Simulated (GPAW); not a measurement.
Set up this calculation in GPAW 26.7.0, as an ASE script.

```
Task                : band structure
Functional          : PBEsol
Potentials or basis : PAW data sets generated in the run's folder for this functional
Cutoff              : 600 eV
Basis               : pw
k mesh              : 9 × 9 × 5
Occupations         : fermi-dirac, width 0.05 eV
Spin                : no spin polarisation
Maxiter             : 150
Band path           : GMKGALHA,LM,KH
Band points         : 80
```

The system is TiSe2.

```
Se Ti
1.0
     3.53600    0.00000    0.00000
    -1.76800    3.06227    0.00000
     0.00000    0.00000    6.00400
Se Ti
2 1
Direct
  0.66667 0.33333 0.74480
  0.33333 0.66667 0.25520
  0.00000 0.00000 0.00000
```

One way to write it, as run:

run.py

```python
from ase import Atoms
from ase.dft.bandgap import bandgap
from ase.io import write
from ase.units import GPa
from gpaw import GPAW, PW, setup_paths

setup_paths.insert(0, '.')

atoms = Atoms(['Se', 'Se', 'Ti'],
              cell=[[3.536, 0.0, 0.0],
                    [-1.768, 3.0622658278, 0.0],
                    [0.0, 0.0, 6.004]],
              scaled_positions=[[0.6666666667, 0.3333333333, 0.7448],
                                [0.3333333333, 0.6666666667, 0.2552],
                                [0.0, 0.0, 0.0]],
              pbc=True)

calc = GPAW(mode=PW(600),
            xc='PBEsol',
            kpts={'size': (9, 9, 5), 'gamma': True},
            occupations={'name': 'fermi-dirac', 'width': 0.05},
            nbands=24,
            convergence={'density': 1e-05, 'energy': 1e-05},
            maxiter=150,
            txt='gpaw.txt')
atoms.calc = calc
energy = atoms.get_potential_energy()
forces = atoms.get_forces()
stress = atoms.get_stress()
calc.write('gs.gpw')
write('result.traj', atoms)
print(f'Energy: {energy:.6f} eV')
print('Forces (eV/A):')
print(forces.round(4))
print('Stress (GPa):', (stress / GPa).round(3))
print('Fermi level:', round(calc.get_fermi_level(), 4), 'eV')
print(f'Gap: {bandgap(calc)[0]:.4f} eV, direct: {bandgap(calc, direct=True)[0]:.4f} eV')

path = atoms.cell.bandpath('GMKGALHA,LM,KH', npoints=80, eps=1e-4)
bs_calc = calc.fixed_density(kpts=path, symmetry='off', nbands=38,
                             convergence={'bands': 'CBM+6.0', 'eigenstates': 1e-6}, txt='bands.txt')
bs = bs_calc.band_structure()
bs.write('bs.json')
print(f'Gap on the path: {bandgap(bs_calc)[0]:.4f} eV')
```

Potentials or basis: PAW data sets generated in the run's folder for this functional, pw.

The run is started by

```console
$ gpaw-setup -f PBEsol Se Ti
$ OMP_NUM_THREADS=1 python run.py
```

It gave:

```yaml
Pressure: -2.3 GPa
Largest_force: 0.061 eV/Å
Band_gap_along_the_path: none (metal or under the smearing width)
```

Caveat: this functional lacks dispersion, which binds the layers, so the pressure and a relaxed spacing across them are unreliable.

Wall time 2.4 min on 1 thread of Intel(R) Xeon(R) Processor @ 2.50GHz (Skylake/Cascade Lake), on a shared host, peak memory 0.38 GiB.
